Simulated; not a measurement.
A crystal relaxed with r2SCAN has space group I4_1/amd:1 (No. 141) and a = 7.128 Å, c = 6.284 Å.

```tsv
atom	site	x	y	z
Y	4a	0.0000	0.0000	0.0000
V	4b	0.0000	0.0000	0.5000
Xx	16h	0.0000	0.1840	0.3264
```

r2SCAN gives an indirect gap of 3.341 eV, from Γ–Z (0.14 of the way from Γ) to Γ; the least direct gap is 3.341 eV at Γ. Least and direct gap differ so little that the kind isn't settled. HSE06 gives an indirect gap of 4.491 eV, from Γ–Z (0.14 of the way from Γ) to Γ; the least direct gap is 4.491 eV at Γ. Least and direct gap differ so little that the kind isn't settled. Meshes: r2SCAN 6×6×6, HSE06 4×4×4. r2SCAN's ε∞ is 3.7 along x and y, 4.5 along z.

Task: Which element is Xx?
A. Te
B. Se
C. O
D. S

Result: C. Xx is O: YVO₄ (started from an entry of an open crystallographic database). Y is surrounded by 8 O at 2.30–2.43 Å; V is surrounded by 4 O at 1.71 Å; O is surrounded by 1 V at 1.71 Å and 2 Y at 2.30–2.43 Å.

Calculated for a static, non-magnetic cell.

Where an edge lies off the special points, it is a point of the mesh or the k point where a search put PBE's edge or least direct gap, reused for the other functionals, whose own edges may lie a little apart.

The meshes of the hybrids are coarse, so their gaps aren't converged to the digits shown.

Cost: 8 timed runs behind this (inputs of 12 atoms) took 6.5 s to 3.2 min of wall time each (median 46 s), on 4 threads of Arm Neoverse V1. For example: PBE band structure, 9.6 s; r2SCAN single point, 15 s; PBE relaxation, 42 s; r2SCAN relaxation, 50 s; HSE06 single point, 3.1 min. Each time covers all that its run computed. The hosts were shared, so the times are rough. The program was a development build.
